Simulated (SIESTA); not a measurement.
## MgZnO2 under changes of volume

One of the cells (12.324 Å³/atom); the others are scaled copies at fixed shape and fractional positions:

```
CELL_PARAMETERS angstrom
3.30570 0.00000 0.00000
-1.65285 2.86282 0.00000
0.00000 0.00000 5.20910
ATOMIC_POSITIONS crystal
Zn 0.66667 0.33333 0.00318
Mg 0.33333 0.66667 0.49674
O 0.66667 0.33333 0.38934
O 0.33333 0.66667 0.88273
```

The cell comes from a database or a generator and needn't be the stable form of this composition.

| Item | Value |
| --- | --- |
| Program | SIESTA 5.4.2 |
| Functional | PBEsol |
| Potentials or basis | PseudoDojo 0.4 standard (PBEsol files) |
| Basis | DZP (energy shift 0.003 Ry; two zetas on semicore shells) |
| Grid cutoff | 800 Ry |
| Energy shift | 0.003 Ry |
| k mesh | 9 × 9 × 5 |
| Occupations | fermi-dirac, width 0.05 eV |
| Spin | no spin polarisation |

| volume (Å³/atom) | energy over the lowest point (meV/atom) | pressure (GPa) | gap on the mesh (eV) | largest force (eV/Å) |
| --- | --- | --- | --- | --- |
| 11.585 | 5.86 | 5.1 | 1.85 | 0.203 |
| 11.831 | 0.70 | 1.9 | 1.80 | 0.219 |
| 12.078 | 0.00 | -0.9 | 1.75 | 0.231 |
| 12.324 | 3.28 | -3.4 | 1.71 | 0.236 |
| 12.571 | ? | ? | ? | ? |
| 12.817 | 20.36 | -7.5 | 1.61 | 0.241 |
| 13.064 | 33.40 | -9.4 | 1.57 | 0.253 |

Q: What does the run at 12.571 Å³/atom give?

A: Energy over the lowest point 10.24 meV/atom; pressure -5.6 GPa; gap on the mesh 1.66 eV; largest force 0.238 eV/Å.

Worked out: A Birch-Murnaghan fit of order 3 (a polynomial in V^(-2/3)) to the other rows has its minimum at 11.99 Å³/atom with B0 = V·E''(V) = 132 GPa and B' = 4.3 at fixed shape and positions, which overstates the stiffness. It gives 10.23 meV/atom at 12.571 Å³/atom, against the run's 10.24, and -dE/dV = -5.6 GPa, against -5.6. A straight line through the other rows of the gap, of slope -2.34 eV per unit of ln V (its deformation potential), gives 1.66 eV, against the run's 1.66.

Energies are extrapolated to zero smearing.

Caveats: short orbitals over semicore shells can move pressures by several GPa; the valence orbitals were made in a potential fitted to the semicore shell under them, which widens gaps by tenths of an eV or more; an odd mesh through Γ misses points on the zone boundary, where band edges often lie; the basis of atomic orbitals isn't converged, which shifts pressures, moduli and gaps.

Cost: 7 timed runs behind this (PBEsol single point; inputs of 4 atoms) took 39 to 45 s of wall time each (median 44 s), on one thread of Arm Neoverse V1. Launch command of the longest: `siesta MgZnO2.fdf > MgZnO2.out 2>&1`. The hosts were shared with other jobs.
